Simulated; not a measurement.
# ScS (Fm-3m): notebook

Aim: see how the results for ScS move with the level of theory and the settings. Levels: BLYP+D4, SVWN5. Tasks: relaxation of cell and atoms.

Program: an electronic-structure code. These are calculated values, not measurements. Logs are shortened: lines on timing, memory, paths and dates and some standing lists are left out, and cuts for length are marked.

## (1) The crystal as given

The structure is cubic, space group Fm-3m (No. 225). Conventional cell: a = 5.166 Å, b = 5.166 Å, c = 5.166 Å, α = 90.00°, β = 90.00°, γ = 90.00°. Sc (site symmetry m-3m) has 6 S at 2.58 Å as nearest neighbours. S (site symmetry m-3m) has 6 Sc at 2.58 Å as nearest neighbours.

## (2) Relaxation of cell and atoms, BLYP+D4

The input, input.yaml:

```yaml
crystal:
  lattice:
    - [0.0, 2.583, 2.583]
    - [2.583, 0.0, 2.583]
    - [2.583, 2.583, 0.0]
  atoms:
    - { symbol: Sc, position: [0.5, 0.5, 0.5] }
    - { symbol: S, position: [0.0, 0.0, 0.0] }
hamiltonian:
  xc: blyp
  pseudopotentials: { kind: paw }
  dispersion: d4
kpoints:
  mp_grid: { grid: [9, 9, 9] }
scf:
  occupations: { method: fermi_dirac, width: 0.05 }
output:
  forces: true
  stress: true
relax:
  f_tol: 0.01
  max_steps: 40
  cell: { stress_tol: 0.05 }
```

Potentials or basis: built-in PAW.

Command:

```bash
dft run input.yaml --threads 2 --pin off --max-ram 5120MiB --backend cpu --events-out ev --progress --plain --runs-dir out
```

What it wrote:

```text
Warning: RAYON_NUM_THREADS=2 ignored (pool sized by the plan → 2); use --threads N
Engine: dft, aarch64-unknown-linux-gnu
Pseudopotentials: kind: paw
Pseudopotential: Sc, paw, valence charge 11, recommended cutoff 420 eV (normal), Sc.paw
Pseudopotential: S, paw, valence charge 6, recommended cutoff 420 eV (normal), S.paw
Functional definition: BLYP
  parameter beta = 0.0042
  parameter a = 0.04918
  parameter b = 0.132
  parameter c = 0.2533
  parameter d = 0.349
  exchange = b88_x(beta = beta)
  correlation = lyp_c(a = a, b = b, c = c, d = d)
Crystal: 2 atoms, lattice volume = 34.467 Å³
Basis set: ecut = 420 eV, 645 PW (Γ), exchange–correlation on 50×50×50 points (8 copies of the dense FFT grid, shifted against one another)
Bands: 13, of which v1, the nominal top of the filled ones, is band 9 counted from 1 (8 counted from 0)
Symmetry: 48 space group operations
Space group: Fm-3m (ITA 225), of the structure as read, at distance tolerance 3.3e-5 Å
k-points: 35 of 729
Non-local potential: Sc, projectors of the file, l = 0: 3, l = 1: 2, l = 2: 3, l = 3: 1
Non-local potential: S, projectors of the file, l = 0: 2, l = 1: 2, l = 2: 2
PAW form: soft (Blöchl's): semilocal exchange-correlation on the pseudo side does not see the compensation charge
PAW frozen core: Sc, regenerated for the run's functional, and the local potential with it (the file was generated under x = pbe(κ = 0.804, μ = 0.2195149727645171), c = pbe(β = 0.06672455060314922))
PAW frozen core: S, regenerated for the run's functional, and the local potential with it (the file was generated under x = pbe(κ = 0.804, μ = 0.2195149727645171), c = pbe(β = 0.06672455060314922))
PAW one-centre angular grid: Sc, 590 points (default); XC on 64 Gauss nodes
PAW one-centre angular grid: S, 110 points (default); XC on 64 Gauss nodes
Initial density: superposition of atomic densities (neutral atoms: chi_scale 0, normalization atom), corrected by the library's trained network
Initial wavefunctions: pseudopotential atomic-orbital guess
Functional: x = b88, c = lyp
SCF iter   1: F=—  HF=-3053.675226 eV  |F-HF|=—  |Δ(HF+E_count)|=         —  Δρ=1.01e-2  dr2=4.38e-2  ethr=1.77e-3  ⟨swp⟩=6.1  Hψ=5482  notcnv=0
automatic band count: the SCF goes on with 17 bands, as 13 were too few: the levels above may hold too much charge
preconditioner: auto → none  [metal: Δε(μ)=0.071 eV  Ē_g=11.383 eV  σ=0.050 eV  W_gap=0.33  n_scr=8 (ndim 8)  ℏωp=19.0 eV  f_vac=0.000  D(μ)=1.12/eV (n_scr^D=8)  sad-step TF]
SCF iter   2: F=—  HF=-3053.663742 eV  |F-HF|=—  |Δ(HF+E_count)|=   1.15e-2  Δρ=5.65e-3  dr2=1.52e-2  ethr=2.58e-4  ⟨swp⟩=2.0  Hψ=1074  notcnv=0  defer=70
SCF iter   3: F=—  HF=-3053.658906 eV  |F-HF|=—  |Δ(HF+E_count)|=   4.84e-3  Δρ=6.86e-4  dr2=2.28e-4  ethr=8.94e-5  ⟨swp⟩=2.0  Hψ=901  notcnv=0  defer=70
SCF iter   4: F=—  HF=-3053.658893 eV  |F-HF|=—  |Δ(HF+E_count)|=   1.33e-5  Δρ=1.24e-4  dr2=4.45e-6  ethr=1.34e-6  ⟨swp⟩=2.5  Hψ=762  notcnv=0  defer=70
SCF iter   5: F=—  HF=-3053.658903 eV  |F-HF|=—  |Δ(HF+E_count)|=   1.00e-5  Δρ=1.84e-5  dr2=1.15e-7  ethr=2.62e-8  ⟨swp⟩=2.3  Hψ=815  notcnv=0  defer=70
SCF iter   6: F=-3053.658903 eV  HF=-3053.658903 eV  |F-HF|=6.27e-10  |Δ(HF+E_count)|=   1.78e-8  Δρ=1.56e-6  dr2=6.46e-10  ethr=5.88e-10  ⟨swp⟩=4.0  Hψ=1466  notcnv=0
SCF 1 converged in 6 iterations: F = -3053.658903 eV  dr2 = 6.46e-10
relax step   1: F+E_penalty+E_count = -3053.65890258 eV  Δ(F+E_penalty+E_count) = +0.000e0 eV  max|allowed force component| = 1.229e-29 eV/Å  Δτ_max = 0.0000 Å  P = +0.872 GPa  Ω = 34.467 Å³  (6 SCF iters, dr2 threshold 1.00e-7 eV, accepted)
Crystal: 2 atoms, lattice volume = 34.772 Å³
Bands: 17, of which v1, the nominal top of the filled ones, is band 9 counted from 1 (8 counted from 0)
Initial density: handed on by an earlier stage of this run
Initial wavefunctions: those handed on with the density
iter 1 solved again at ethr=1.79e-7 eV; its pass at ethr=3.10e-3 eV (dr2=3.05e-5 eV) is discarded
SCF iter   1: F=—  HF=-3053.659636 eV  |F-HF|=—  |Δ(HF+E_count)|=         —  Δρ=2.44e-4  dr2=2.64e-5  ethr=1.79e-7  ⟨swp⟩=2.1  Hψ=3398  notcnv=0
preconditioner: auto → none  [metal: Δε(μ)=0.075 eV  Ē_g=11.303 eV  σ=0.050 eV  W_gap=0.36  n_scr=8 (ndim 8)  ℏωp=18.9 eV  f_vac=0.000  D(μ)=1.10/eV (n_scr^D=8)]
SCF iter   2: F=—  HF=-3053.659638 eV  |F-HF|=—  |Δ(HF+E_count)|=   1.80e-6  Δρ=1.06e-4  dr2=4.65e-6  ethr=1.55e-7  ⟨swp⟩=2.1  Hψ=846  notcnv=0
iter 3 did not close the SCF: its close was put off for the readings that it lacked (scf_convergence_deferred on its scf_iter line)
SCF iter   3: F=-3053.659638 eV  HF=-3053.659638 eV  |F-HF|=4.93e-9  |Δ(HF+E_count)|=   3.55e-7  Δρ=1.42e-5  dr2=7.94e-8  ethr=2.74e-8  ⟨swp⟩=2.2  Hψ=708  notcnv=0
iter 4 did not close the SCF: its close was put off for the readings that it lacked (scf_convergence_deferred on its scf_iter line)
SCF iter   4: F=-3053.659638 eV  HF=-3053.659638 eV  |F-HF|=7.57e-10  |Δ(HF+E_count)|=   2.36e-8  Δρ=1.68e-6  dr2=3.33e-10  ethr=4.67e-10  ⟨swp⟩=2.4  Hψ=768  notcnv=0
iter 5 did not close the SCF: its close was put off for the readings that it lacked (scf_convergence_deferred on its scf_iter line)
SCF iter   5: F=-3053.659638 eV  HF=-3053.659638 eV  |F-HF|=4.55e-13  |Δ(HF+E_count)|=   1.01e-9  Δρ=1.16e-7  dr2=3.72e-12  ethr=1.96e-12  ⟨swp⟩=2.2  Hψ=824  notcnv=0
SCF iter   6: F=-3053.659638 eV  HF=-3053.659638 eV  |F-HF|=9.09e-13  |Δ(HF+E_count)|=  2.73e-12  Δρ=1.37e-8  dr2=4.35e-14  ethr=1.00e-12  ⟨swp⟩=1.0  Hψ=1330  notcnv=0
SCF 2 converged in 6 iterations: F = -3053.659638 eV  dr2 = 4.35e-14
relax step   2: F+E_penalty+E_count = -3053.65963770 eV  Δ(F+E_penalty+E_count) = -7.351e-4 eV  max|allowed force component| = 9.894e-30 eV/Å  Δτ_max = 0.0000 Å  P = -0.057 GPa  Ω = 34.772 Å³  energy of the carried Pulay correction = -3.405e-5 eV  (6 SCF iters, dr2 threshold 2.00e-7 eV, accepted)
Crystal: 2 atoms, lattice volume = 34.753 Å³
iter 1 solved again at ethr=7.02e-10 eV; its pass at ethr=3.10e-3 eV (dr2=1.19e-7 eV) is discarded
SCF iter   1: F=—  HF=-3053.659636 eV  |F-HF|=—  |Δ(HF+E_count)|=         —  Δρ=1.56e-5  dr2=1.07e-7  ethr=7.02e-10  ⟨swp⟩=2.0  Hψ=3193  notcnv=0
preconditioner: auto → none  [metal: Δε(μ)=0.076 eV  Ē_g=11.305 eV  σ=0.050 eV  W_gap=0.36  n_scr=8 (ndim 8)  ℏωp=18.9 eV  f_vac=0.000  D(μ)=1.09/eV (n_scr^D=8)]
SCF iter   2: F=—  HF=-3053.659643 eV  |F-HF|=—  |Δ(HF+E_count)|=   7.55e-6  Δρ=6.33e-6  dr2=1.67e-8  ethr=6.31e-10  ⟨swp⟩=3.0  Hψ=944  notcnv=0
iter 3 did not close the SCF: its close was put off for the readings that it lacked (scf_convergence_deferred on its scf_iter line)
SCF iter   3: F=-3053.659643 eV  HF=-3053.659643 eV  |F-HF|=1.82e-11  |Δ(HF+E_count)|=   1.26e-9  Δρ=1.03e-6  dr2=3.73e-10  ethr=9.83e-11  ⟨swp⟩=2.5  Hψ=783  notcnv=0
iter 4 did not close the SCF: its close was put off for the readings that it lacked (scf_convergence_deferred on its scf_iter line)
SCF iter   4: F=-3053.659643 eV  HF=-3053.659643 eV  |F-HF|=1.82e-12  |Δ(HF+E_count)|=  1.16e-10  Δρ=1.42e-7  dr2=3.36e-12  ethr=2.20e-12  ⟨swp⟩=2.2  Hψ=725  notcnv=0
iter 5 did not close the SCF: its close was put off for the readings that it lacked (scf_convergence_deferred on its scf_iter line)
SCF iter   5: F=-3053.659643 eV  HF=-3053.659643 eV  |F-HF|=9.09e-13  |Δ(HF+E_count)|=  3.18e-12  Δρ=4.45e-8  dr2=3.03e-13  ethr=1.00e-12  ⟨swp⟩=1.0  Hψ=595  notcnv=0
iter 6 did not close the SCF: its close was put off for the readings that it lacked (scf_convergence_deferred on its scf_iter line)
SCF iter   6: F=-3053.659643 eV  HF=-3053.659643 eV  |F-HF|=0.00e0  |Δ(HF+E_count)|=  9.09e-13  Δρ=1.90e-9  dr2=5.32e-16  ethr=1.00e-12  ⟨swp⟩=1.0  Hψ=595  notcnv=0
SCF iter   7: F=-3053.659643 eV  HF=-3053.659643 eV  |F-HF|=0.00e0  |Δ(HF+E_count)|=  4.55e-13  Δρ=9.41e-10  dr2=1.42e-16  ethr=1.00e-12  ⟨swp⟩=1.0  Hψ=1330  notcnv=0
SCF 3 converged in 7 iterations: F = -3053.659643 eV  dr2 = 1.42e-16
relax step   3: F+E_penalty+E_count = -3053.65964327 eV  Δ(F+E_penalty+E_count) = -5.572e-6 eV  max|allowed force component| = 1.098e-29 eV/Å  Δτ_max = 0.0000 Å  P = -0.001 GPa  Ω = 34.753 Å³  energy of the carried Pulay correction = -3.194e-5 eV  (7 SCF iters, accepted)
Initial wavefunctions: pseudopotential atomic-orbital guess (no wavefunctions were taken with the density)
iter 1 solved again at ethr=1.58e-6 eV; its pass at ethr=3.10e-3 eV (dr2=2.69e-4 eV) is discarded
SCF iter   1: F=—  HF=-3053.659663 eV  |F-HF|=—  |Δ(HF+E_count)|=         —  Δρ=1.23e-5  dr2=3.30e-9  ethr=1.58e-6  ⟨swp⟩=2.2  Hψ=4214  notcnv=0
eigensolver tolerance schedule: the retry pair's looser diagonalisation over-reported the residual by 81442.19 of it (diagonalisation noise at an unbounded share of the residual, at the tolerance the schedule requests for it); recorded, not acted on — ethr = c·dr2/N_el stays at c = 1.0e-1
SCF iter   2: F=—  HF=-3053.659672 eV  |F-HF|=—  |Δ(HF+E_count)|=   9.52e-6  Δρ=6.16e-6  dr2=8.50e-10  ethr=1.94e-11  ⟨swp⟩=3.0  Hψ=1141  notcnv=0
SCF iter   3: F=—  HF=-3053.659672 eV  |F-HF|=—  |Δ(HF+E_count)|=   1.50e-7  Δρ=1.11e-6  dr2=2.48e-11  ethr=5.00e-12  ⟨swp⟩=2.0  Hψ=726  notcnv=0
iter 4 did not close the SCF: its close was put off for the readings that it lacked (scf_convergence_deferred on its scf_iter line)
SCF iter   4: F=-3053.659672 eV  HF=-3053.659672 eV  |F-HF|=6.82e-12  |Δ(HF+E_count)|=   5.00e-9  Δρ=1.30e-7  dr2=1.49e-12  ethr=1.00e-12  ⟨swp⟩=1.0  Hψ=595  notcnv=0
iter 5 did not close the SCF: its close was put off for the readings that it lacked (scf_convergence_deferred on its scf_iter line)
SCF iter   5: F=-3053.659672 eV  HF=-3053.659672 eV  |F-HF|=9.09e-13  |Δ(HF+E_count)|=  5.91e-12  Δρ=6.47e-8  dr2=4.19e-13  ethr=1.00e-12  ⟨swp⟩=1.0  Hψ=595  notcnv=0
iter 6 did not close the SCF: its close was put off for the readings that it lacked (scf_convergence_deferred on its scf_iter line)
SCF iter   6: F=-3053.659672 eV  HF=-3053.659672 eV  |F-HF|=4.55e-13  |Δ(HF+E_count)|=  4.55e-13  Δρ=1.36e-8  dr2=2.85e-14  ethr=1.00e-12  ⟨swp⟩=1.0  Hψ=595  notcnv=0
iter 7 did not close the SCF: its close was put off for the readings that it lacked (scf_convergence_deferred on its scf_iter line)
SCF iter   7: F=-3053.659672 eV  HF=-3053.659672 eV  |F-HF|=9.09e-13  |Δ(HF+E_count)|=  4.55e-13  Δρ=4.80e-9  dr2=3.32e-15  ethr=1.00e-12  ⟨swp⟩=1.0  Hψ=595  notcnv=0
SCF iter   8: F=-3053.659672 eV  HF=-3053.659672 eV  |F-HF|=0.00e0  |Δ(HF+E_count)|=  9.09e-13  Δρ=1.56e-9  dr2=3.35e-16  ethr=1.00e-12  ⟨swp⟩=2.0  Hψ=1514  notcnv=0
SCF 4 converged in 8 iterations: F = -3053.659672 eV  dr2 = 3.35e-16
relax step   4: F+E_penalty+E_count = -3053.65967249 eV  Δ(F+E_penalty+E_count) = -2.922e-5 eV  max|allowed force component| = 7.001e-30 eV/Å  Δτ_max = 0.0000 Å  P = -0.001 GPa  Ω = 34.753 Å³  stress off target by 5.59e-4 GPa  SCF on the basis re-selected at this cell (its energy is not comparable with the rows above)  (8 SCF iters)
basis re-selected at this cell: Δ(F+E_penalty+E_count) = -2.922e-5 eV, ΔP = +0.000 GPa vs the last step (what re-selecting the basis moved, of the pressure what is left beyond the Pulay correction that the steps carried, after the strain that the cell walked since its last selection, with what the two solves' SCF thresholds leave and, on support functions, any second-order correction that the steps lacked; it is no measure of the basis error at this ecutwfc). This SCF's stress stands 5.59e-4 GPa from its target on what of the cell is left free (relax.cell.stress_tol is 5.00e-2 GPa) and its largest allowed force component is 7.00e-30 eV/Å (relax.f_tol is 1.00e-2 eV/Å): within both
SCF converged after 8 iterations
Free energy (F): -3053.659672 eV
Harris-Foulkes:  -3053.659672 eV  (|F-HF|=0.00e0)
Internal energy: -3053.650972 eV  (E = F + TS)
E sigma→0 (E₀):  -3053.655322 eV
Entropy (-TS):   -0.008700 eV (-4.350 meV/atom)
Fermi energy:    12.817515 eV
--- Per-component energies (eV) ---
  E_band       = -118.691624
  E_kinetic    = 375.712226
  E_local      = -867.596918  (includes V_loc(G=0)·N_el)
  E_nonlocal   = 112.373219
  E_hartree    = 299.710748
  E_xc         = -202.138730
  E_vxc        = -216.712453  (∫ρ·V_xc dr)
  E_paw        = -1569.859911  (= ΣΔE_a)
  E_vpaw       = -121.889204  (= ΣTr[D̂ρ^β])
  E_aug_tail   = 0.000010  (compensation charges beyond the density's cutoff)
  E_ewald      = -1200.373654
  E_disp       = -1.513277  (pairwise vdW)
  E_core_change = 0.035315  (= ΣΔE_core)
  E_smearing   = -0.008700  (= −TS)
  E_closure    = 0.000000  (closes the sum)
  Σ components = -3053.659672   (vs F -3053.659672, Δ=0.00e0)
--- Forces (eV/Å), atoms counted from 1 ---
  atom   1  Sc     0.00000000    -0.00000000    -0.00000000
  atom   2  S     -0.00000000     0.00000000    -0.00000000
  max |Σ_I F_I| component: 1.12e-29 eV/Å
--- Stress (GPa, compression-positive) ---
       -0.000559      -0.000000      -0.000000
        0.000000      -0.000559      -0.000000
        0.000000       0.000000      -0.000559
  P = ⅓ Tr σ = -0.0006 GPa (-0.006 kbar)
--- Relaxed structure (3 steps of the walk, 3 accepted, 1 SCFs on fresh bases) ---
  F+E_penalty+E_count = -3053.65967249 eV   max|allowed force component| = 7.001e-30 eV/Å   (the final SCF, on the basis selected at the relaxed cell)
  cell:  # Å, volume = 34.7533 Å³
    - [1.7579033513489788e-33, 2.5901339591927117, 2.5901339591927117]
    - [2.5901339591927117, 2.872515983544889e-33, 2.5901339591927117]
    - [2.5901339591927117, 2.5901339591927117, 1.1146126321959104e-33]
  atoms:
    - { symbol: Sc, position: [0.5, 0.5, 0.5] }
    - { symbol: S, position: [2.5242258353099717e-36, -1.941712181005307e-36, -2.7183970534094075e-36] }
```

Wall time 2.3 s (2 threads of Arm Neoverse V2, shared host); peak memory 0.31 GiB.

What came out:

```yaml
Free_energy: -3053.6597 eV
Relaxed_volume: 17.38 Å³/atom
Relaxed_cell: a = 3.663 Å, b = 3.663 Å, c = 3.663 Å, α = 60.00°, β = 60.00°, γ = 60.00°
Space_group_after_relaxing_to_0.05_Å: Fm-3m (No. 225)
Energy_gained_by_relaxing: 0.4 meV/atom
Ionic_steps: 4
Pressure_after_relaxing: 0.0 GPa
```

The path:
```
step  energy change (eV)  largest force (eV/Å)  volume (Å³)
   1              0.0000                0.0000        34.47
   2             -0.0007                0.0000        34.77
   3             -0.0007                0.0000        34.75
   4             -0.0008                0.0000        34.75
```

Final structure:
```
Sc S
1.0
     0.00000    2.59013    2.59013
     2.59013    0.00000    2.59013
     2.59013    2.59013    0.00000
Sc S
1 1
Cartesian
  2.5901 2.5901 2.5901
  0.0000 0.0000 0.0000
```

Caveat: the plane-wave basis is chosen anew once the cell has moved, so the energies of steps on either side of that aren't comparable; the PAW data sets come from PBE, with cores solved anew for the run's functional, which leaves a small shift of forces and pressure.

## (3) Relaxation of cell and atoms, SVWN5

input.yaml: that of step 2 with these lines changed.

```diff
@@ -9,5 +9,4 @@
 hamiltonian:
-  xc: blyp
+  xc: { exchange: slater, correlation: vwn5 }
   pseudopotentials: { kind: paw }
-  dispersion: d4
 kpoints:
```

Potentials or basis: built-in PAW.

Command:

```bash
dft run input.yaml --threads 2 --pin off --max-ram 5120MiB --backend cpu --events-out ev --progress --plain --runs-dir out
```

Wall time 1.8 s (2 threads of Arm Neoverse V2, shared host); peak memory 0.3 GiB.

It converged, with:

```yaml
Free_energy: -2963.0875 eV
Relaxed_volume: 16.55 Å³/atom
Relaxed_cell: a = 3.604 Å, b = 3.604 Å, c = 3.604 Å, α = 60.00°, β = 60.00°, γ = 60.00°
Space_group_after_relaxing_to_0.05_Å: Fm-3m (No. 225)
Energy_gained_by_relaxing: 9.8 meV/atom
Ionic_steps: 4
Pressure_after_relaxing: 0.0 GPa
```

Step by step:
| step | energy change (eV) | largest force (eV/Å) | volume (Å³) |
| --- | --- | --- | --- |
| 1 | 0.0000 | 0.0000 | 34.47 |
| 2 | -0.0195 | 0.0000 | 32.94 |
| 3 | -0.0198 | 0.0000 | 33.11 |
| 4 | -0.0197 | 0.0000 | 33.11 |

Final structure:
```
Sc S
1.0
     0.00000    2.54852    2.54852
     2.54852    0.00000    2.54852
     2.54852    2.54852    0.00000
Sc S
1 1
Direct
  0.50000 0.50000 0.50000
  0.00000 0.00000 0.00000
```

Caveat: the plane-wave basis is chosen anew once the cell has moved, so the energies of steps on either side of that aren't comparable; the PAW data sets come from PBE, with cores solved anew for the run's functional, which leaves a small shift of forces and pressure.
